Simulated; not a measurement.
CSO:

```
S O C
1.0
     3.29399    1.90179    2.02352
    -3.29399    1.90179    2.02352
     0.00000   -3.80357    2.02352
S O C
1 1 1
Direct
  0.54100 0.54100 0.54100
  0.99149 0.99149 0.99149
  0.79770 0.79770 0.79770
```

The cell comes from a database or a generator and needn't be the stable form of this composition.

| Quantity | Value |
| --- | --- |
| Program | unnamed code |
| Task | single point |
| Functional | PBEsol |
| Potentials or basis | built-in PAW |
| Cutoff | 420 eV (not typed: the program's choice for these potentials) |
| k mesh | 7 × 7 × 7 |
| Occupations | fermi-dirac, width 0.05 eV |
| Spin | no spin polarisation |

On this cell: pressure -0.6 GPa; largest force 1.053 eV/Å; band gap on the k mesh 4.91 eV, indirect (least direct gap 5.04 eV).

The same run follows on a disturbed copy (atoms moved at random, drawn with an rms of 0.05 Å):

```xyz
3
Lattice="3.2940 1.9018 2.0235 -3.2940 1.9018 2.0235 0.0000 -3.8036 2.0235" Properties=species:S:1:pos:R:3 pbc="T T T"
S    -0.0152    0.0030    3.2736
O    -0.0321   -0.0177    6.0385
C    -0.0124    0.0357    4.8713
```

What changes?

The energy moves by +10.3 meV/atom; pressure -2.1 GPa; largest force 1.488 eV/Å; band gap on the k mesh 4.66 eV, indirect (least direct gap 4.80 eV).

Forces in eV/Å, atoms in the order of the input:
```
S    0.043  0.182  1.476
O    0.065  0.222 -0.426
C   -0.108 -0.404 -1.050
```

Stress tensor (GPa, compression positive):
```
-0.05 -0.01  0.01
-0.01 -0.08 -0.05
 0.01 -0.05 -6.11
```

Caveats: odd divisions of the mesh miss points on the zone boundary, where band edges often lie, so the gap on the mesh can be too wide; the PAW data sets come from PBE, with cores solved anew for the run's functional, which leaves a small shift of forces and pressure; forces of over 1 eV/Å show positions far from the minimum, so gaps and moduli don't describe the material at rest (some runs).

A k mesh can miss the band edges.

Time and hardware: of two timed runs behind this (PBEsol single point; inputs of 3 atoms), the shorter needed 5.3 s of wall time and the longer 19 s, on one thread of Intel Xeon at 2.3 GHz. Launch command: `dft run input.yaml --threads 1 --pin off --max-ram 3584MiB --backend cpu --events-out ev --progress --plain --runs-dir out`. The hosts were shared, so the times are rough. The program was a development build.
